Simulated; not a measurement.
**AlCr2 (I4/mmm): which magnetic order lies lowest**


Method: DFT PBE, scalar-relativistic, plane waves, PAW.

## (1) The starting structure

Symmetry: I4/mmm, No. 139, tetragonal system. The conventional cell has a = 2.955 Å, b = 2.955 Å, c = 8.651 Å, α = 90.00°, β = 90.00°, γ = 90.00°. Around Al (site symmetry 4/mmm) lie 10 Cr at 2.63 to 2.73 Å and 4 Al at 2.95 Å. Around Cr (site symmetry 4mm) lie 4 Cr at 2.38 Å and 5 Al at 2.63 to 2.73 Å.

As a file:

```cif
data_structure
_symmetry_space_group_name_H-M 'P 1'
_symmetry_Int_Tables_number 1
_cell_length_a 4.8038
_cell_length_b 4.8038
_cell_length_c 4.8038
_cell_angle_alpha 144.176
_cell_angle_beta 144.176
_cell_angle_gamma 51.564
_cell_volume 37.77
loop_
_atom_site_label
_atom_site_type_symbol
_atom_site_fract_x
_atom_site_fract_y
_atom_site_fract_z
_atom_site_occupancy
Al1 Al 0.00000 0.00000 0.00000 1
Cr1 Cr 0.31555 0.31555 0.00000 1
Cr2 Cr 0.68445 0.68445 0.00000 1
```

An earlier run at PBE left this cell at 12.589 Å³/atom and 0.00 GPa (18×18×18 mesh).

## (2) Antiferromagnetic, in the cell as typed

The input, input.yaml:

```yaml
crystal:
  lattice:
    - [-1.477427892, 1.477427892, 4.3256003]
    - [1.477427892, -1.477427892, 4.3256003]
    - [1.477427892, 1.477427892, -4.3256003]
  atoms:
    - { symbol: Al, position: [0.0, 0.0, 0.0] }
    - { symbol: Cr, position: [0.3155462416, 0.3155462416, 0.0], spin: 2.0 }
    - { symbol: Cr, position: [0.6844537584, 0.6844537584, 0.0], spin: -2.0 }
basis:
  ecutwfc: 420
  ecutrho_ratio: 4
kpoints:
  mp_grid: { grid: [18, 18, 18] }
hamiltonian:
  xc: pbe
scf:
  occupations: { method: gaussian, width: 0.05 }
  lower_state_search: "off"
output:
  forces: true
  stress: true
  eigenvalues: true
  populations: true
magnetization:
  spin_polarized: true
```

Launch:

```console
dft run input.yaml --threads 2 --pin off --max-ram 5120MiB --backend cpu --events-out ev --progress --plain --runs-dir out
```

Standard output, cut to the lines that bear on the results:

```text
Warning: RAYON_NUM_THREADS=2 ignored (pool sized by the plan → 2); use --threads N
[...]
Pseudopotentials: kind: paw
Pseudopotential: Al, paw, valence charge 3, recommended cutoff 420 eV (normal), Al.paw
Pseudopotential: Cr, paw, valence charge 14, recommended cutoff 420 eV (normal), Cr.paw
Functional definition: PBE
[...]
Crystal: 3 atoms, lattice volume = 37.768 Å³
Basis set: ecut = 420 eV, 715 PW (Γ), FFT grids on a1+a3, a2+a3, a3, exchange–correlation on 40×40×72 points (8 copies of the dense FFT grid, shifted against one another)
Bands: 22, of which v1, the nominal top of the filled ones, is band 16 counted from 1 (15 counted from 0)
Symmetry: 8 space group operations
Space group: I4mm (ITA 107), of the structure as read, at distance tolerance 3.4e-5 Å
Magnetic group: BNS 139.533 (UNI 1193), of the structure as read, at distance tolerance 3.4e-5 Å
k-points: 480 of 5832 (time reversal used)
[...]
Starting moments: Σ|m| = 4 μB on 2 of 3 sites
Starting magnetic order: antiferromagnet; an inversion exchanges its spin sublattices: spin-degenerate at every k-point
[...]
SCF iter   1: F=—  HF=-7296.169741 eV  |F-HF|=—  |Δ(HF+E_count)|=         —  Δρ=1.28e-1 (↑1.28e-1 ↓1.28e-1)  dr2=1.43e1  dr2_m=2.19e0  M=-0.000 μB ∫|m|=2.228 μB  β_m=0.30  ethr=3.10e-3  ⟨swp⟩=4.0  Hψ=80693  notcnv=0
[...]
spin=Collinear: Kerker preconditioning applied to the charge; magnetization (m = ρ↑ − ρ↓) channel mixes plain (no charge-response kernel on spin).
[...]
spin-set hold released at iteration 11 (site moments contracting): the magnetisation degrees of freedom join the quasi-Newton model from the next iteration; the mixer history was flushed
[...]
SCF iter  25: F=-7293.347604 eV  HF=-7293.347604 eV  |F-HF|=4.76e-10  |Δ(HF+E_count)|=  2.69e-10  Δρ=6.51e-7 (↑6.51e-7 ↓4.99e-7)  dr2=5.04e-10  dr2_m=2.86e-11  M=-0.000 μB ∫|m|=0.000 μB  ethr=2.34e-12  ⟨swp⟩=1.0  Hψ=56321  notcnv=0
WARN: the starting moments were not kept: the SCF closed with an absolute magnetisation of 5.7e-5 μB, where they sum to 4 μB in size (2 sites). That is at most 0.1 of that sum. Measured as dr2_m measures the in/out step, that magnetisation stands 2.3e-9 eV from none, at or under the [...]
SCF converged after 25 iterations
Magnetization: -0.0000 μB (15.5000 up, 15.5000 down)
Absolute magnetization: 0.0001 μB (∫|ρ↑−ρ↓|, with the PAW one-centre terms)
Spin contamination: 0.0000 ħ² per cell (⟨S²⟩ above its minimum at these occupations)
Per-site moments (μB) at R_I (Å): [(6.216796996718759e-7, 1.0844901252055448), (-4.4123496831558076e-5, 0.980656255105009), (3.0502642594149846e-6, 0.980656255105009)]
Free energy (F): -7293.347604 eV
[...]
E sigma→0 (E₀):  -7293.345542 eV
Entropy (-TS):   -0.004123 eV (-1.374 meV/atom)
Fermi energy:    15.099129 eV
[...]
--- Forces (eV/Å), atoms counted from 1 ---
  atom   1  Al    -0.00000000     0.00000000    -0.00001192
  atom   2  Cr     0.00000000     0.00000000     0.00124367
  atom   3  Cr    -0.00000000    -0.00000000    -0.00122135
[...]
--- Stress (GPa, compression-positive) ---
        0.010353      -0.000000       0.000000
       -0.000000       0.010353      -0.000000
        0.000000      -0.000000      -0.023342
  P = ⅓ Tr σ = -0.0009 GPa (-0.009 kbar)
--- Band table (eV; the first three rows and the last of 960) ---
[... band rows left out ...]
[...]
--- Löwdin populations: 3 sites ---
  site symbol       q [e]    m [muB]
     0     Al      3.2044     0.0000
     1     Cr     13.8151    -0.0001
     2     Cr     13.8151     0.0000
  spilling = 0.005334 (of n_electrons = 31.000000)
```

It took 33 s on 2 threads of AMD EPYC 9R45 (Zen 5), shared host; peak memory 1 GiB.

In short: volume 12.589 Å³/atom, pressure 0.00 GPa, a metal on this mesh, no moment left.

In this order, neighbours among magnetic atoms: 0 of 4 parallel, 4 of 5 parallel (shell by shell, nearest first).

## (3) Ferromagnetic, larger cell

The input, input.yaml:

```yaml
crystal:
  lattice:
    - [2.9548557841, 0.0, 0.0]
    - [0.0, 2.9548557841, 0.0]
    - [0.0, 0.0, 8.6512005999]
  atoms:
    - { symbol: Al, position: [0.0, 0.0, 0.0] }
    - { symbol: Cr, position: [0.0, 0.0, 0.3155462416], spin: 2.0 }
    - { symbol: Cr, position: [0.0, 0.0, 0.6844537584], spin: 2.0 }
    - { symbol: Al, position: [0.5, 0.5, 0.5] }
    - { symbol: Cr, position: [0.5, 0.5, 0.8155462416], spin: 2.0 }
    - { symbol: Cr, position: [0.5, 0.5, 1.1844537584], spin: 2.0 }
basis:
  ecutwfc: 420
  ecutrho_ratio: 4
kpoints:
  mp_grid: { grid: [10, 10, 4] }
hamiltonian:
  xc: pbe
scf:
  occupations: { method: gaussian, width: 0.05 }
  lower_state_search: "off"
output:
  forces: true
  stress: true
  eigenvalues: true
  populations: true
magnetization:
  spin_polarized: true
```

Launch:

```console
dft run input.yaml --threads 2 --pin off --max-ram 5120MiB --backend cpu --events-out ev --progress --plain --runs-dir out
```

Standard output, cut to the lines that bear on the results:

```text
Warning: RAYON_NUM_THREADS=2 ignored (pool sized by the plan → 2); use --threads N
[...]
[... 4 set-up lines as earlier in the session ...]
[...]
Crystal: 6 atoms, lattice volume = 75.535 Å³
Basis set: ecut = 420 eV, 1433 PW (Γ), exchange–correlation on 40×40×120 points (8 copies of the dense FFT grid, shifted against one another)
Bands: 42, of which v1, the nominal top of the filled ones, is band 31 counted from 1 (30 counted from 0)
Symmetry: 32 space group operations
Space group: I4/mmm (ITA 139), of the structure as read, at distance tolerance 4.2e-5 Å
Magnetic group: BNS 139.531 (UNI 1191), of the structure as read, at distance tolerance 4.2e-5 Å
k-points: 63 of 400
[...]
Starting moments: Σ|m| = 8 μB on 4 of 6 sites
[...]
WARN: the starting moments were not kept: the SCF closed with an absolute magnetisation of 4.3e-5 μB, where they sum to 8 μB in size (4 sites). That is at most 0.1 of that sum. Measured as dr2_m measures the in/out step, that magnetisation stands 4.5e-10 eV from none, at or under the [...]
Free energy (F): -14586.692212 eV
[...]
E sigma→0 (E₀):  -14586.687437 eV
Entropy (-TS):   -0.009549 eV (-1.591 meV/atom)
Fermi energy:    15.103301 eV
[...]
--- Forces (eV/Å), atoms counted from 1 ---
  atom   1  Al    -0.00000000     0.00000000     0.00000000
  atom   2  Cr    -0.00000000    -0.00000000    -0.00912211
  atom   3  Cr     0.00000000    -0.00000000     0.00912211
  atom   4  Al    -0.00000000     0.00000000     0.00000000
  atom   5  Cr    -0.00000000    -0.00000000    -0.00912211
  atom   6  Cr     0.00000000    -0.00000000     0.00912211
[...]
--- Stress (GPa, compression-positive) ---
        0.004750       0.000000      -0.000000
        0.000000       0.004750      -0.000000
       -0.000000      -0.000000       0.020560
  P = ⅓ Tr σ = 0.0100 GPa (0.100 kbar)
--- Band table (eV; the first three rows and the last of 126) ---
[...]
--- Löwdin populations: 6 sites ---
  site symbol       q [e]    m [muB]
     0     Al      3.2048    -0.0000
     1     Cr     13.8145     0.0000
     2     Cr     13.8145     0.0000
     3     Al      3.2048    -0.0000
     4     Cr     13.8145     0.0000
     5     Cr     13.8145     0.0000
  spilling = 0.005361 (of n_electrons = 62.000000)
```

Run time: 9.4 s. Hardware: 2 threads of AMD EPYC 9R45 (Zen 5), shared host; peak memory 0.63 GiB.

Read off: volume 12.589 Å³/atom, pressure 0.01 GPa, a metal on this mesh, no moment left.

## (4) Antiferromagnetic, propagation vector (1, 1, 1)

Edit input.yaml of step 3 so:

```diff
@@ -10,4 +10,4 @@
     - { symbol: Al, position: [0.5, 0.5, 0.5] }
-    - { symbol: Cr, position: [0.5, 0.5, 0.8155462416], spin: 2.0 }
-    - { symbol: Cr, position: [0.5, 0.5, 1.1844537584], spin: 2.0 }
+    - { symbol: Cr, position: [0.5, 0.5, 0.8155462416], spin: -2.0 }
+    - { symbol: Cr, position: [0.5, 0.5, 1.1844537584], spin: -2.0 }
 basis:
```

Launch:

```console
dft run input.yaml --threads 2 --pin off --max-ram 5120MiB --backend cpu --events-out ev --progress --plain --runs-dir out
```

Standard output, cut to the lines that bear on the results:

```text
Warning: RAYON_NUM_THREADS=2 ignored (pool sized by the plan → 2); use --threads N
[...]
[... 4 set-up lines as earlier in the session ...]
[...]
Crystal: 6 atoms, lattice volume = 75.535 Å³
Basis set: ecut = 420 eV, 1433 PW (Γ), exchange–correlation on 40×40×120 points (8 copies of the dense FFT grid, shifted against one another)
Bands: 42, of which v1, the nominal top of the filled ones, is band 31 counted from 1 (30 counted from 0)
Symmetry: 16 space group operations
Space group: P4/mmm (ITA 123), of the structure as read, at distance tolerance 4.2e-5 Å
Magnetic group: BNS 123.350 (UNI 1010), of the structure as read, at distance tolerance 4.2e-5 Å
k-points: 63 of 400
[...]
Starting moments: Σ|m| = 8 μB on 4 of 6 sites
[...]
Entropy (-TS):   -0.002614 eV (-0.436 meV/atom)
Fermi energy:    15.289456 eV
[...]
--- Forces (eV/Å), atoms counted from 1 ---
  atom   1  Al    -0.00000000     0.00000000     0.00000000
  atom   2  Cr    -0.00000000     0.00000000     0.55188061
  atom   3  Cr     0.00000000     0.00000000    -0.55188061
  atom   4  Al    -0.00000000    -0.00000000     0.00000000
  atom   5  Cr    -0.00000000     0.00000000     0.55188061
  atom   6  Cr     0.00000000     0.00000000    -0.55188061
[...]
--- Stress (GPa, compression-positive) ---
        3.290572       0.000000       0.000000
        0.000000       3.290572      -0.000000
        0.000000      -0.000000       2.153917
  P = ⅓ Tr σ = 2.9117 GPa (29.117 kbar)
--- Band table (eV; the first three rows and the last of 126) ---
[...]
--- Löwdin populations: 6 sites ---
  site symbol       q [e]    m [muB]
     0     Al      3.2224     0.0729
     1     Cr     13.8024     1.1594
     2     Cr     13.8024     1.1594
     3     Al      3.2224    -0.0729
     4     Cr     13.8024    -1.1594
     5     Cr     13.8024    -1.1594
  spilling = 0.005573 (of n_electrons = 62.000000)
```

It took 4.6 s on 2 threads of AMD EPYC 9R45 (Zen 5), shared host; peak memory 0.61 GiB.

In short: volume 12.589 Å³/atom, pressure 2.91 GPa, no gap, moments in the atoms' spheres Cr 0.98, -0.98 μB.

In this order, neighbours among magnetic atoms: 0 of 4 parallel, 5 of 5 parallel (shell by shell, nearest first).

## (5) Antiferromagnetic, propagation vector (1, 1, 1)

Edit input.yaml of step 4 so:

```diff
@@ -8,6 +8,6 @@
     - { symbol: Cr, position: [0.0, 0.0, 0.3155462416], spin: 2.0 }
-    - { symbol: Cr, position: [0.0, 0.0, 0.6844537584], spin: 2.0 }
+    - { symbol: Cr, position: [0.0, 0.0, 0.6844537584], spin: -2.0 }
     - { symbol: Al, position: [0.5, 0.5, 0.5] }
     - { symbol: Cr, position: [0.5, 0.5, 0.8155462416], spin: -2.0 }
-    - { symbol: Cr, position: [0.5, 0.5, 1.1844537584], spin: -2.0 }
+    - { symbol: Cr, position: [0.5, 0.5, 1.1844537584], spin: 2.0 }
 basis:
```

Launch:

```console
dft run input.yaml --threads 2 --pin off --max-ram 5120MiB --backend cpu --events-out ev --progress --plain --runs-dir out
```

Standard output, cut to the lines that bear on the results:

```text
Warning: RAYON_NUM_THREADS=2 ignored (pool sized by the plan → 2); use --threads N
[...]
[... 4 set-up lines as earlier in the session ...]
[...]
Crystal: 6 atoms, lattice volume = 75.535 Å³
Basis set: ecut = 420 eV, 1433 PW (Γ), exchange–correlation on 40×40×120 points (8 copies of the dense FFT grid, shifted against one another)
Bands: 42, of which v1, the nominal top of the filled ones, is band 31 counted from 1 (30 counted from 0)
[... 1 set-up line as earlier in the session ...]
Space group: P4/nmm (ITA 129), of the structure as read, at distance tolerance 4.2e-5 Å
Magnetic group: BNS 129.422 (UNI 1082), of the structure as read, at distance tolerance 4.2e-5 Å
k-points: 63 of 400
[...]
Starting moments: Σ|m| = 8 μB on 4 of 6 sites
Starting magnetic order: antiferromagnet; a translation exchanges its spin sublattices: spin-degenerate at every k-point
[...]
WARN: the starting moments were not kept: the SCF closed with an absolute magnetisation of 9.4e-6 μB, where they sum to 8 μB in size (4 sites). That is at most 0.1 of that sum. Measured as dr2_m measures the in/out step, that magnetisation stands 5.5e-12 eV from none, at or under the [...]
Free energy (F): -14586.692212 eV
[...]
E sigma→0 (E₀):  -14586.687437 eV
Entropy (-TS):   -0.009549 eV (-1.591 meV/atom)
Fermi energy:    15.103299 eV
[...]
--- Forces (eV/Å), atoms counted from 1 ---
  atom   1  Al    -0.00000000     0.00000000     0.00000000
  atom   2  Cr    -0.00000000     0.00000000    -0.00912573
  atom   3  Cr     0.00000000     0.00000000     0.00912573
  atom   4  Al    -0.00000000     0.00000000    -0.00000000
  atom   5  Cr    -0.00000000     0.00000000    -0.00912573
  atom   6  Cr     0.00000000     0.00000000     0.00912573
[...]
--- Stress (GPa, compression-positive) ---
        0.004737       0.000000      -0.000000
        0.000000       0.004737      -0.000000
       -0.000000      -0.000000       0.020561
  P = ⅓ Tr σ = 0.0100 GPa (0.100 kbar)
--- Band table (eV; the first three rows and the last of 126) ---
[...]
--- Löwdin populations: 6 sites ---
  site symbol       q [e]    m [muB]
     0     Al      3.2048     0.0000
     1     Cr     13.8145     0.0000
     2     Cr     13.8145    -0.0000
     3     Al      3.2048     0.0000
     4     Cr     13.8145    -0.0000
     5     Cr     13.8145     0.0000
  spilling = 0.005361 (of n_electrons = 62.000000)
```

Wall time 4.8 s (2 threads of AMD EPYC 9R45 (Zen 5), shared host); peak memory 0.61 GiB.

This gives: volume 12.589 Å³/atom, pressure 0.01 GPa, metallic, no moment left.

In this order, neighbours among magnetic atoms: 4 of 4 parallel, 4 of 5 parallel (shell by shell, nearest first).

## (6) Ferromagnetic, larger cell

The input, input.yaml:

```yaml
crystal:
  lattice:
    - [1.477427892, -1.477427892, -4.3256003]
    - [1.477427892, -1.477427892, 4.3256003]
    - [-2.9548557841, -2.9548557841, 0.0]
  atoms:
    - { symbol: Al, position: [0.0, 0.0, 0.0] }
    - { symbol: Cr, position: [-0.3155462416, 0.3155462416, 0.0], spin: 2.0 }
    - { symbol: Cr, position: [-0.6844537584, 0.6844537584, 0.0], spin: 2.0 }
    - { symbol: Al, position: [0.5, 0.5, 0.5] }
    - { symbol: Cr, position: [0.1844537584, 0.8155462416, 0.5], spin: 2.0 }
    - { symbol: Cr, position: [-0.1844537584, 1.1844537584, 0.5], spin: 2.0 }
basis:
  ecutwfc: 420
  ecutrho_ratio: 4
kpoints:
  mp_grid: { grid: [8, 8, 8] }
hamiltonian:
  xc: pbe
scf:
  occupations: { method: gaussian, width: 0.05 }
  lower_state_search: "off"
output:
  forces: true
  stress: true
  eigenvalues: true
  populations: true
magnetization:
  spin_polarized: true
```

Launch:

```console
dft run input.yaml --threads 2 --pin off --max-ram 5120MiB --backend cpu --events-out ev --progress --plain --runs-dir out
```

Standard output, cut to the lines that bear on the results:

```text
Warning: RAYON_NUM_THREADS=2 ignored (pool sized by the plan → 2); use --threads N
[...]
[... 4 set-up lines as earlier in the session ...]
[...]
Crystal: 6 atoms, lattice volume = 75.535 Å³
Basis set: ecut = 420 eV, 1469 PW (Γ), exchange–correlation on 72×72×60 points (8 copies of the dense FFT grid, shifted against one another)
Bands: 42, of which v1, the nominal top of the filled ones, is band 31 counted from 1 (30 counted from 0)
[... 2 set-up lines as earlier in the session ...]
Magnetic group: BNS 139.531 (UNI 1191), of the structure as read, at distance tolerance 4.2e-5 Å
k-points: 105 of 512
[...]
Starting moments: Σ|m| = 8 μB on 4 of 6 sites
[...]
WARN: the starting moments were not kept: the SCF closed with an absolute magnetisation of 1.5e-4 μB, where they sum to 8 μB in size (4 sites). That is at most 0.1 of that sum. Measured as dr2_m measures the in/out step, that magnetisation stands 5.7e-9 eV from none, at or under the [...]
Free energy (F): -14586.696159 eV
[...]
E sigma→0 (E₀):  -14586.691518 eV
Entropy (-TS):   -0.009281 eV (-1.547 meV/atom)
Fermi energy:    15.098815 eV
[...]
--- Forces (eV/Å), atoms counted from 1 ---
  atom   1  Al     0.00000000    -0.00000000     0.00000000
  atom   2  Cr    -0.00000000    -0.00000000     0.01770576
  atom   3  Cr     0.00000000     0.00000000    -0.01770576
  atom   4  Al     0.00000000    -0.00000000     0.00000000
  atom   5  Cr    -0.00000000    -0.00000000     0.01770576
  atom   6  Cr     0.00000000     0.00000000    -0.01770576
[...]
--- Stress (GPa, compression-positive) ---
        0.005551      -0.054180       0.000000
       -0.054180       0.005551       0.000000
        0.000000       0.000000      -0.021969
  P = ⅓ Tr σ = -0.0036 GPa (-0.036 kbar)
--- Band table (eV; the first three rows and the last of 210) ---
[...]
--- Löwdin populations: 6 sites ---
  site symbol       q [e]    m [muB]
     0     Al      3.2049    -0.0000
     1     Cr     13.8150     0.0000
     2     Cr     13.8150     0.0000
     3     Al      3.2049    -0.0000
     4     Cr     13.8150     0.0000
     5     Cr     13.8150     0.0000
  spilling = 0.005328 (of n_electrons = 62.000000)
```

It took 16 s on 2 threads of AMD EPYC 9R45 (Zen 5), shared host; peak memory 0.77 GiB.

In short: volume 12.589 Å³/atom, pressure 0.00 GPa, a metal on this mesh, no moment left.

## (7) Antiferromagnetic, propagation vector (1/2, 1/2, 0)

Edit input.yaml of step 6 so:

```diff
@@ -10,4 +10,4 @@
     - { symbol: Al, position: [0.5, 0.5, 0.5] }
-    - { symbol: Cr, position: [0.1844537584, 0.8155462416, 0.5], spin: 2.0 }
-    - { symbol: Cr, position: [-0.1844537584, 1.1844537584, 0.5], spin: 2.0 }
+    - { symbol: Cr, position: [0.1844537584, 0.8155462416, 0.5], spin: -2.0 }
+    - { symbol: Cr, position: [-0.1844537584, 1.1844537584, 0.5], spin: -2.0 }
 basis:
```

Launch:

```console
dft run input.yaml --threads 2 --pin off --max-ram 5120MiB --backend cpu --events-out ev --progress --plain --runs-dir out
```

Standard output, cut to the lines that bear on the results:

```text
Warning: RAYON_NUM_THREADS=2 ignored (pool sized by the plan → 2); use --threads N
[...]
[... 4 set-up lines as earlier in the session ...]
[...]
Crystal: 6 atoms, lattice volume = 75.535 Å³
Basis set: ecut = 420 eV, 1469 PW (Γ), exchange–correlation on 72×72×60 points (8 copies of the dense FFT grid, shifted against one another)
Bands: 42, of which v1, the nominal top of the filled ones, is band 31 counted from 1 (30 counted from 0)
[... 1 set-up line as earlier in the session ...]
Space group: Cmmm (ITA 65), of the structure as read, at distance tolerance 4.2e-5 Å
Magnetic group: BNS 65.490 (UNI 588), of the structure as read, at distance tolerance 4.2e-5 Å
k-points: 105 of 512
[...]
Starting moments: Σ|m| = 8 μB on 4 of 6 sites
Starting magnetic order: antiferromagnet; a translation exchanges its spin sublattices: spin-degenerate at every k-point
[...]
WARN: the starting moments were not kept: the SCF closed with an absolute magnetisation of 1.5e-5 μB, where they sum to 8 μB in size (4 sites). That is at most 0.1 of that sum. Measured as dr2_m measures the in/out step, that magnetisation stands 2.6e-11 eV from none, at or under the [...]
Free energy (F): -14586.696159 eV
[...]
E sigma→0 (E₀):  -14586.691518 eV
Entropy (-TS):   -0.009281 eV (-1.547 meV/atom)
Fermi energy:    15.098803 eV
[...]
--- Forces (eV/Å), atoms counted from 1 ---
  atom   1  Al     0.00000000    -0.00000000     0.00000000
  atom   2  Cr    -0.00000000    -0.00000000     0.01769283
  atom   3  Cr     0.00000000     0.00000000    -0.01769283
  atom   4  Al     0.00000000     0.00000000     0.00000000
  atom   5  Cr    -0.00000000     0.00000000     0.01769283
  atom   6  Cr     0.00000000    -0.00000000    -0.01769283
[...]
--- Stress (GPa, compression-positive) ---
        0.005478      -0.054182       0.000000
       -0.054182       0.005478       0.000000
        0.000000       0.000000      -0.021964
  P = ⅓ Tr σ = -0.0037 GPa (-0.037 kbar)
--- Band table (eV; the first three rows and the last of 210) ---
[...]
--- Löwdin populations: 6 sites ---
  site symbol       q [e]    m [muB]
     0     Al      3.2048    -0.0000
     1     Cr     13.8150     0.0000
     2     Cr     13.8150     0.0000
     3     Al      3.2048     0.0000
     4     Cr     13.8150    -0.0000
     5     Cr     13.8150    -0.0000
  spilling = 0.005328 (of n_electrons = 62.000000)
```

It took 8.3 s on 2 threads of AMD EPYC 9R45 (Zen 5), shared host; peak memory 0.73 GiB.

Read off: volume 12.589 Å³/atom, pressure 0.00 GPa, no gap, no moment left.

In this order, neighbours among magnetic atoms: 2 of 4 parallel, 1 of 5 parallel (shell by shell, nearest first).

(Continued in part 2 of 2.)
